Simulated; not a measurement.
## Hf3N4: opening a crack plane

Hf3N4, R-3m, a = 3.385 Å, c = 24.947 Å. The structure is a Materials Project entry; whether it is the stable form wasn't checked. The program: PBEsol, PAW, 420 eV, Γ-centred 9×9×2 mesh on 14 atoms, Gaussian smearing 0.05 eV; no spin polarisation. One cut on (001) per cell of 14 atoms is opened rigidly by x, between planes of N and N that stand 1.71 Å apart; y is the energy per area (9.920 Å², 1 eV/Å² = 16.02 J/m²).

| x (Å) | y (J/m²) |
| --- | --- |
| 0.00 | 0.000 |
| 0.25 | 0.336 |
| 0.50 | ? |
| 0.75 | 1.260 |
| 1.00 | 1.532 |
| 1.50 | 1.824 |
| 2.00 | 1.948 |
| 3.00 | 2.017 |
| 4.50 | 2.028 |
| 6.00 | 2.029 |

Q: Fit the universal binding curve y = W[1 − (1 + x/l) e^(−x/l)] to the other rows, give the peak stress, and predict the missing value.

A: Least squares gives W = 2.01 J/m² and l = 0.359 Å. The stress dy/dx peaks at x = l with W/(e l) = 20.6 GPa, for rigid faces. At x = 0.50: x/l = 1.393, y = 0.815 J/m². The run gave 0.855 J/m², so the fit is 0.040 J/m² too low, a small miss on the scale of the series.

Spin–orbit coupling is left out, which can shift energies with elements as heavy as these.

Cost: 12 runs of about 25 core-minutes in all, on Intel Xeon Processor @ 2.50GHz (Skylake/Cascade Lake) (shared hosts).